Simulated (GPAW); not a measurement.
Runs of GPAW 26.7.0 on HgTe. Symmetry: Fm-3m, No. 225, cubic system. The conventional cell has a = 6.360 Å, b = 6.360 Å, c = 6.360 Å, α = 90.00°, β = 90.00°, γ = 90.00°. Around Hg (site symmetry m-3m) lie 6 Te at 3.18 Å. Te (site symmetry m-3m) is surrounded by 6 Hg at 3.18 Å. Measurements of this composition are mostly on another form, of space group No. 216.

```tsv
task	level	potentials or basis	spin	cell	k mesh	cutoff (eV)	smearing	maxiter	k mesh for the DOS	dos width	data set	mixer	grid spacing	other keys	mesh quality	gap on the mesh (eV)	pressure (GPa)	largest force (eV/Å)
density of states	vdW-DF-cx	JTH PAW 2.0, PBE, pw	off	as given	7 × 7 × 7	600	fermi-dirac 0.05 eV	150	10 × 10 × 10	0.05 eV	Hg jth, Te jth	-	-	-	not flagged	none	-	-
single point	PBE	GPAW PAW data sets (gpaw-data 1.2.1), pw	off	as given	7 × 7 × 7	600	fermi-dirac 0.05 eV	150	-	-	-	-	-	-	not flagged	none	-3.8	-
single point	BEEF-vdW	JTH PAW 2.0, PBE, pw	off	volume scaled by 0.92	8 × 8 × 8	600	fermi-dirac 0.05 eV	150	-	-	Hg jth, Te jth	-	-	-	not flagged	none	-	-
single point	r4SCAN	GPAW PAW data sets (gpaw-data 1.2.1), pw	off	volume scaled by 1.08	7 × 7 × 7	600	fermi-dirac 0.05 eV	150	-	-	-	-	-	-	not flagged	none	(a)	-
density of states	TPSS	GPAW PAW data sets (gpaw-data 1.2.1), other valence, pw	off	atoms moved at random, drawn with an rms of 0.15 Å	4 × 4 × 4	600	fermi-dirac 0.05 eV	150	6 × 6 × 6	0.05 eV	Te 16	-	-	-	coarse	none	-4.2	0.03
electron localisation function	rSCAN	GPAW PAW data sets (gpaw-data 1.2.1), pw	off	atoms moved at random, drawn with an rms of 0.02 Å	5 × 5 × 5	600	gaussian 0.05 eV	60	-	-	-	pulay beta=0.25 nmaxold=5 weight=1	-	several, not listed	not flagged	none	-4.5	-
density of states	mBEEF	GPAW PAW data sets (gpaw-data 1.2.1), other valence, fd	off	as given	5 × 5 × 5	-	fermi-dirac 0.05 eV	150	7 × 7 × 7	0.1 eV	Te 16	-	0.15 Å	-	not flagged	none	-	-
single point	PBE	GPAW PAW data sets (gpaw-data 1.2.1), pw	off	atoms moved at random, drawn with an rms of 0.05 Å	7 × 7 × 7	600	fermi-dirac 0.05 eV	150	-	-	-	-	-	-	not flagged	none	-3.6	0.07
band structure	optPBE-vdW	GPAW PAW data sets (gpaw-data 1.2.1), pw	SOC, no magnetisation	atoms moved at random, drawn with an rms of 0.1 Å	5 × 5 × 5	600	fermi-dirac 0.05 eV	150	-	-	-	-	-	-	coarse	-	-	0.13
```

**Question.** Fill in the values left out.

**Answer.** (a) -7.0.

Caveats: some runs use coarse meshes; the PAW data sets were made with another functional, which shifts forces and pressure a little (some runs); the program truncates these outside data sets (some runs); the real-space grid adds noise to forces (some runs); this data set isn't filtered on real-space grids, so forces and energies are noisy (some runs); spin-orbit coupling was added after a scalar SCF, so levels and gaps hold it while energy, forces, pressure and moments don't (some runs); this program's spin-orbit splittings come out too wide for heavy elements (some runs).

A k mesh can miss the band edges, and rows without SOC leave out spin-orbit coupling on Hg, Te.

A gap of «none» marks a metal or a gap under the smearing width.

The runs don't all hold the same shells in valence.

Time and hardware: 9 timed runs behind this (inputs of 2 atoms) took 20 s to 9.3 min of wall time each (median 83 s), on one thread of Arm Neoverse V1 or Arm Neoverse V2. For example: BEEF-vdW single point, 34 s; optPBE-vdW band structure with spin-orbit coupling, 80 s; r4SCAN single point, 81 s; PBE single point (2 runs), 20 s to 2.4 min each. The times give a sense of scale, and aren't a controlled comparison. The hosts were shared with other jobs.
